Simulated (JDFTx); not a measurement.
Wanted: the native input for a JDFTx 1.7.0 (patched build) run.

| Quantity | Value |
| --- | --- |
| Task | single point |
| Functional | PBE |
| Potentials or basis | PseudoDojo-SR-PBE-0.5-standard |
| Cutoff | 898 eV |
| Density cutoff | 7184 eV |
| k mesh | 8 × 8 × 8 |
| Occupations | fermi-dirac, width 0.05 eV |
| Spin | no spin polarisation |
| Bands | 19 |
| Density cutoff over wavefunction cutoff | 8 |
| Max SCF steps | 100 |
| SCF threshold on the energy | 1e-09 Ha |
| Solver of the electrons | scf |
| Further solve for the empty bands | yes |

The system is HgS.

```
Hg S
1.0
     0.00000    2.79076    2.79076
     2.79076    0.00000    2.79076
     2.79076    2.79076    0.00000
Hg S
1 1
Cartesian
  0.0000 0.0000 0.0000
  2.7908 2.7908 2.7908
```

Measurements of this composition are mostly on another form, of space group No. 152.

One way to write it, as run:

HgS.in

```
lattice \
    0.0000000000     5.2737815282     5.2737815282 \
    5.2737815282     0.0000000000     5.2737815282 \
    5.2737815282     5.2737815282     0.0000000000
coords-type Lattice
ion Hg     0.0000000000     0.0000000000     0.0000000000 1
ion S      0.5000000000     0.5000000000     0.5000000000 1

ion-species pseudo/Hg.upf
ion-species pseudo/S.upf
elec-cutoff 33 264
elec-ex-corr gga-PBE
kpoint-folding 8 8 8
elec-smearing Fermi 0.0018374661
elec-n-bands 19
electronic-SCF nIterations 100 energyDiffThreshold 1e-09
electronic-minimize nIterations 30 energyDiffThreshold 1e-7
converge-empty-states yes
forces-output-coords Cartesian

dump-name run.$VAR
dump End Ecomponents EigStats BandEigs Kpoints Forces Stress
```

Potentials or basis: PseudoDojo-SR-PBE-0.5-standard.

Command:

```sh
$ jdftx -c 1 -i HgS.in -o HgS.out
```

It gave:

```json
{
  "Pressure": "-0.7 GPa",
  "Band gap on the k mesh": "none (metal or under the smearing width)",
  "Loewdin charges": "Hg +1.01; S -0.84 e"
}
```

Caveat: the atomic charges don't sum to the cell's charge.

It took 58 s on 1 thread of Intel(R) Xeon(R) Platinum 8488C (Sapphire Rapids), with other jobs on the host, peak memory 0.12 GiB.
